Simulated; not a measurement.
**Ta₂O₅: a vibration from a frozen displacement**

Computed with an electronic-structure code, DFT PBEsol, scalar-relativistic, plane waves, PAW. The runs took a 420 eV cutoff, a Γ-centred 8×8×4 mesh and Gaussian smearing (0.05 eV). Spin–orbit coupling is left out, which matters for the heavy elements here. No spin polarisation. Energies are free energies at this smearing, counted from the undisturbed cell; pressure is positive in compression.

Zero of the scan (relaxed at this level; it needn't be the usual structure):

```
CELL_PARAMETERS angstrom
3.83938 0.00000 -0.02739
0.00000 3.85982 0.00000
-1.86453 0.00000 6.51732
ATOMIC_POSITIONS crystal
Ta 0.64637 0.00000 0.79215
Ta 0.35363 0.00000 0.20785
O 0.65055 0.50000 0.79907
O 0.34945 0.50000 0.20093
O 0.18550 0.00000 0.87029
O 0.81450 0.00000 0.12971
O 0.50000 0.00000 0.50000
```

Every O atom is moved by x along the Cartesian unit vector (0.707, -0.707, 0.000); the cell and all other atoms stay fixed. The cell's volume is 96.39 Å³; the moved atoms weigh 79.995 u together and the others 361.896 u. Some rows repeat others by symmetry and weren't run.

| x (Å) | ΔE (meV/cell) | total force on the moved atoms along the move (eV/Å) | pressure (GPa) |
| --- | --- | --- | --- |
| -0.1000 | 56.92 | 1.3215 | 1.1759 |
| -0.0875 | 41.92 | 1.0839 | 0.8993 |
| -0.0750 | 29.71 | 0.8733 | 0.6608 |
| -0.0625 | 19.98 | 0.6872 | 0.4600 |
| -0.0500 | 12.44 | 0.5226 | 0.2963 |
| -0.0375 | 6.84 | 0.3756 | 0.1694 |
| -0.0250 | 2.99 | 0.2425 | 0.0790 |
| -0.0125 | 0.74 | 0.1189 | 0.0249 |
| 0.0000 | 0.00 | 0.0000 | 0.0068 |
| 0.0125 | 0.74 | -0.1189 | 0.0249 |
| 0.0250 | 2.99 | -0.2425 | 0.0790 |
| 0.0375 | 6.84 | -0.3756 | 0.1694 |
| 0.0500 | 12.44 | -0.5226 | 0.2963 |
| 0.0625 | 19.98 | -0.6872 | 0.4600 |
| 0.0750 | 29.71 | -0.8733 | 0.6608 |
| 0.0875 | 41.92 | -1.0839 | 0.8993 |
| 0.1000 | 56.92 | -1.3215 | 1.1759 |

Question: What frequency belongs to this motion?

Answer: The force constant is k = −dF/dx = 9.509 eV/Å², from the parabola through x = -0.0125, 0 and 0.0125. In every cell the moved atoms swing against the rest, so the mass is μ = m₁m₂/(m₁ + m₂) = 65.514 u, and ν̃ = 521.5 cm⁻¹ × √(|k|/μ) = 199 cm⁻¹. The pattern needn't be a normal mode: ν̃² is then a weighted mean of the squared nonzero frequencies at the zone centre of this cell, taken without macroscopic field, so it lies between the lowest and the highest of them.

Question: How far does the harmonic law reach?

Answer: At x = -0.100 Å, kx²/2 = 47.55 meV against the computed 56.92 meV (+19.7 %): the well stiffens in this direction at large amplitude.

Question: The pressure changes with x². What does that say about the frequency under compression?

Answer: With E = k(V)x²/2, k ∝ V^(−2γ) and x scaling with the cell as V^(1/3), P − P0 = −∂E/∂V = (2γ − 2/3) ΔE/V. At x = 0.0250 Å, V(P − P0) = 96.39 × 0.07216 / 160.2 eV = 43.41 meV and ΔE = 2.99 meV, so γ = 1/3 + V(P − P0)/(2ΔE) = 7.59. This is the Grüneisen parameter of the motion under uniform scaling of the cell: shrinking the cell evenly by 1 % in volume raises the frequency by about 7.59 %. Values this far from the 1 to 3 of most solids mark a soft motion whose force constant is small beside what it shares with volume.

Cost: 9 of the runs behind this (PBEsol single point; inputs of 7 atoms) took 3.7 to 29 s of wall time each (median 20 s), on 2 threads of AMD EPYC 9R45 (Zen 5) or Arm Neoverse V2. Launch command: `dft run input.yaml --threads 2 --pin off --max-ram 5120MiB --backend cpu --events-out ev --progress --plain --runs-dir out`. The hosts were shared, and the program was a development build.
